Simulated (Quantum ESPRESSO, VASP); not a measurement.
Given: the input of a run of VASP 6.6.1 on ZrO. Atoms were shifted at random by some hundredths of an Å from the given cell, which wasn't relaxed again for these runs. 

File INCAR:

```
SYSTEM = ZrO
ALGO = Normal
EDIFF = 1E-7
ENCUT = 520
GGA = PE
ISIF = 2
ISMEAR = -1
LASPH = .TRUE.
LCHARG = .FALSE.
LREAL = .FALSE.
LWAVE = .FALSE.
NBANDS = 16
NELM = 80
PREC = Accurate
SIGMA = 0.05
```

KPOINTS

```
k-points
0
G
  10 10 10
  0 0 0
```

Contents of POSCAR:

```
ZrO
1.0
    0.0000000000      2.3100000000      2.3100000000
    2.3100000000      0.0000000000      2.3100000000
    2.3100000000      2.3100000000      0.0000000000
Zr O
1 1
Direct
    0.0061620000     -0.0175860000      0.0194900000
    0.4835070000      0.5154660000      0.5024840000
```

Potentials or basis: VASP PAW PBE potentials, release 64 (Zr_sv, O).

Run with:

```bash
$ cat potpaw_PBE.64/Zr_sv/POTCAR potpaw_PBE.64/O/POTCAR > POTCAR
$ mpirun -np 1 vasp_std > vasp.out
```

Question: What does the same run look like in Quantum ESPRESSO 7.5? Potentials or basis there: SSSP 1.3 efficiency PBE, cutoff 748 eV.

Answer: As run (cutoffs and basis follow the program's own potentials, and thresholds, step limits or extra output files can differ):

pw.in

```
&CONTROL
  calculation = 'scf'
  prefix = 'pwscf'
  outdir = './tmp'
  pseudo_dir = './pseudo'
  tprnfor = .true.
  tstress = .true.
  disk_io = 'nowf'
/
&SYSTEM
  ibrav = 0
  nat = 2
  ntyp = 2
  ecutwfc = 55
  ecutrho = 440
  nbnd = 15
  occupations = 'smearing'
  smearing = 'fd'
  degauss = 0.00367493
/
&ELECTRONS
  conv_thr = 4d-10
  electron_maxstep = 120
  mixing_beta = 0.5
/
ATOMIC_SPECIES
Zr    91.2240 Zr_pbe_v1.uspp.F.UPF
O     15.9990 O.pbe-n-kjpaw_psl.0.1.UPF
CELL_PARAMETERS angstrom
   0.0000000000    2.3100000000    2.3100000000
   2.3100000000    0.0000000000    2.3100000000
   2.3100000000    2.3100000000    0.0000000000
ATOMIC_POSITIONS crystal
Zr     0.0061620000   -0.0175860000    0.0194900000
O      0.4835070000    0.5154660000    0.5024840000
K_POINTS automatic
10 10 10 0 0 0
```

Potentials or basis: SSSP 1.3 efficiency PBE.

The run is started by

```bash
$ OMP_NUM_THREADS=1 pw.x -in pw.in > pw.out
```

Both were run:

|  | VASP | Quantum ESPRESSO |
| --- | --- | --- |
| Pressure | -1.6 GPa | -2.2 GPa |
| Largest force | 0.674 eV/Å | 0.663 eV/Å |

Pressure is positive in compression.

Wall times: PBE single point in Quantum ESPRESSO, 96 s on one thread. They ran on Intel Xeon Platinum 8488C (Sapphire Rapids). Each time covers all that its run computed. The hosts were shared, so the times are rough.
